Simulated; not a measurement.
# Trial structures of MgS

MgS was placed in 8 structures, taken from a database of computed structures, borrowed from other compounds or built from prototypes, and relaxed with PBEsol and then r2SCAN+rVV10 in a PAW code, symmetry kept. Energies are static, from a final single point; gaps are the least over its mesh and special points. Computed values for non-magnetic cells; some structures come from databases, others from prototypes and may be hypothetical.

```tsv
start	ends in	volume (Å³/atom)	energy, r2SCAN+rVV10 (meV/atom)	gap, r2SCAN+rVV10 (eV)	shaken (PBEsol)
InSe type (No. 12)	Cmcm	19.99	171	3.55	falls 160 meV
GeS type (No. 62)	Fm-3m	17.47	0	3.45	returns (16 atoms)
database cell F-43m (2 atoms)	F-43m	22.53	58	4.11	returns (16 atoms)
database cell P6_3mc (4 atoms)	P6_3mc	22.50	49	4.12	returns (16 atoms)
database cell Fm-3m (2 atoms)	Fm-3m	17.46	0	3.45	returns (16 atoms)
TlCl type (No. 63)	Cmcm	19.98	171	3.59	falls 159 meV
zincblende	F-43m	22.53	58	4.11	returns (8 atoms)
HgF type (No. 139)	I4/mmm	21.93	193	3.54	not tested
```
Energies count from the lowest cell; the last column tells what a randomly displaced small cell does when relaxed without symmetry, which tests only the distortions that fit it.

Of the symmetric cells the lowest is the one started from database cell Fm-3m (2 atoms), which ends in Fm-3m (No. 225), 49 meV an atom below the next (database cell P6_3mc (4 atoms)). With PBEsol some shaken cells land within 15 meV an atom of the lowest symmetric one. Other structures, not tried here, could lie lower.

The start from GeS type (No. 62) relaxes into the same structure as database cell Fm-3m (2 atoms). The start from database cell F-43m (2 atoms) relaxes into the same structure as zincblende. The start from InSe type (No. 12) relaxes into the same structure as TlCl type (No. 63). The falls are PBEsol's, in meV an atom on the shaken cell's own mesh; a cell that falls isn't a minimum, and its place in the table may change once it distorts.

The cells in order of energy (the first three):
- database cell Fm-3m (2 atoms): Fm-3m, 17.46 Å³ an atom. Around Mg lie 6 S at 2.59 Å; around S lie 6 Mg at 2.59 Å.
- database cell P6_3mc (4 atoms): P6_3mc, 22.50 Å³ an atom. Mg has 4 S at 2.44–2.45 Å; S has 4 Mg at 2.44–2.45 Å.
- zincblende: F-43m, 22.53 Å³ an atom. Around Mg lie 4 S at 2.45 Å; around S lie 4 Mg at 2.45 Å.

The lowest symmetric cell:
```yaml
crystal:
  lattice:
    - [0.00000, 2.59409, 2.59409]
    - [2.59409, 0.00000, 2.59409]
    - [2.59409, 2.59409, 0.00000]
  atoms:
    - { symbol: Mg, position: [0.00000, 0.00000, 0.00000] }
    - { symbol: S, position: [0.50000, 0.50000, 0.50000] }
```

Wall time of the runs: r2SCAN+rVV10 single point (8 runs, 2 to 8 atoms), 2.7 to 26 s each on 2 threads; r2SCAN+rVV10 relaxation (8 runs, 2 to 8 atoms), 4.9 to 77 s each on 2 threads; PBEsol relaxation (15 runs, 2 to 16 atoms), 1.7 s to 4.9 min each on 2 threads, plus one NVIDIA H100 GPU for 6 of the runs. They ran on 2 threads of AMD EPYC 7R13 (Zen 3) or Arm Neoverse N1, plus one NVIDIA H100 GPU for 6 of the runs. Launch command of the longest: `dft run input.yaml --threads 2 --pin off --max-ram 2211MiB --backend cpu --events-out ev --progress --plain --runs-dir out`. The times give a sense of scale, and aren't a controlled comparison. The hosts were shared, so the times are rough. The program was a development build.
